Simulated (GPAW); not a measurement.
Runs of GPAW 26.7.0 on Ti3Al. Symmetry: P-6m2, No. 187, hexagonal system. The conventional cell has a = 2.928 Å, b = 2.928 Å, c = 9.226 Å, α = 90.00°, β = 90.00°, γ = 120.00°. Around Ti (site symmetry 3m) lie 9 Ti at 2.86 to 2.93 Å and 3 Al at 2.86 Å. Ti (site symmetry -6m2) has 12 Ti at 2.86 to 2.93 Å as nearest neighbours. Al (site symmetry -6m2) is surrounded by 6 Ti at 2.86 Å and 6 Al at 2.93 Å. The cell comes from a database or a generator and needn't be the stable form of this composition.

```csv
level,gap on the mesh (eV),pressure (GPa),relaxed volume (Å³/atom),largest force (eV/Å)
PBEsol+D3(BJ)+ATM,none,0.0,(b),0.02
PBEsol+D3(BJ),none,0.0,15.81,0.01
PBEsol,none,0.1,(a),-
PBEsol+D3,none,0.0,16.00,0.02
PBEsol+D4,none,0.2,16.35,0.01
```

Alike in all rows: task relaxation of cell and atoms; potentials or basis PAW data sets generated in the run's folder for this functional, pw; no spin polarisation; cell relaxed; k mesh 8 × 8 × 2; cutoff (eV) 600; smearing fermi-dirac 0.05 eV.

Question: Fill in the values left out.

Answer: (a) 16.54; (b) 15.96.

Caveats: the real-space grid changes only in steps as the cell moves; pairwise dispersion overbinds metals, which lowers pressure and volume (some runs).

A gap of «none» marks a metal or a gap under the smearing width.

Time and hardware: 5 timed runs behind this (inputs of 4 atoms) took 55 to 96 s of wall time each (median 69 s), on one thread of AMD EPYC 9R45 (Zen 5). Of these: PBEsol cell relaxation, 55 s; PBEsol+D3 cell relaxation, 68 s; PBEsol+D4 cell relaxation, 92 s; PBEsol+D3(BJ) cell relaxation, 96 s. The times give a sense of scale, and aren't a controlled comparison. The hosts were shared with other jobs.
